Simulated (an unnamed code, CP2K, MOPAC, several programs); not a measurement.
Energy against volume for CsI (Fm-3m) from a database structure, at fixed shape and fractional coordinates, computed by several methods (PBE and r2SCAN, where shown, with plane waves in the unnamed code); the cell shown is that of r2SCAN. The symmetry is Fm-3m (No. 225, cubic); conventional cell a = 7.786 Å, 58.99 Å³ an atom. Cs has 6 I at 3.89 Å; I has 6 Cs at 3.89 Å. (Simulation; spin polarisation is off.) Energies count from each curve's lowest point; fits are third-order Birch-Murnaghan.

```
Cs I
1.0
     5.50938    0.00000    0.00000
     0.00000    7.78573    0.00000
     0.00000    0.00000    5.50099
Cs I
2 2
Direct
  0.00000 0.00000 0.25003
  0.50000 0.50000 0.74997
  0.00000 0.50000 0.25007
  0.50000 0.00000 0.74993
```

PM7 (MOPAC), on the shape of the cell shown, as a cluster of 16 atoms at the zone centre:
```tsv
V (Å³/atom)	E (meV/atom)
51.912	263.30
55.451	147.06
58.991	65.19
62.530	15.01
66.069	0.00
```
The lowest point is an end point, so the minimum isn't bracketed.

Problem. PBE, on the shape of its own relaxed cell, gives

| V (Å³/atom) | E (meV/atom) |
| --- | --- |
| 56.961 | 6.38 |
| 58.779 | 1.50 |
| 60.597 | 0.00 |
| 62.415 | 1.32 |
| 64.233 | 4.98 |

What equilibrium volume and bulk modulus follow?

Solution. V₀ = 60.60 Å³ an atom and B₀ = 8 GPa.

PBE/DZVP (CP2K), on the shape of the cell shown:

| V (Å³/atom) | E (meV/atom) |
| --- | --- |
| 51.912 | 47.68 |
| 55.451 | 14.21 |
| 58.991 | 0.33 |
| 62.530 | 0.00 |
| 66.069 | 9.09 |

V₀ = 60.81 Å³ an atom and B₀ = 9 GPa.

light PBE (260 eV, its own mesh), on the shape of the cell shown:
```csv
V (Å³/atom),E (meV/atom)
54.271,28.29
56.631,23.44
58.991,11.69
61.350,0.00
63.710,10.93
66.069,18.22
```
The points scatter about a smooth fit, as a low cutoff and a light mesh can make them, so no fit is quoted.

r2SCAN, on the shape of its own relaxed cell:
```csv
V (Å³/atom),E (meV/atom)
55.451,7.45
57.221,1.79
58.991,0.00
60.760,1.40
62.530,5.46
```
V₀ = 59.04 Å³ an atom and B₀ = 10 GPa.

Wall times, where recorded: PBE single point in the unnamed code (11 runs, 4 atoms), 0.98 to 6.7 s each on 2 threads; r2SCAN single point in the unnamed code (5 runs, 4 atoms), 13 to 17 s each on 2 threads. They ran on Arm Neoverse V1. Each time covers all that its run computed. The hosts were shared with other jobs. The unnamed code was a development build.
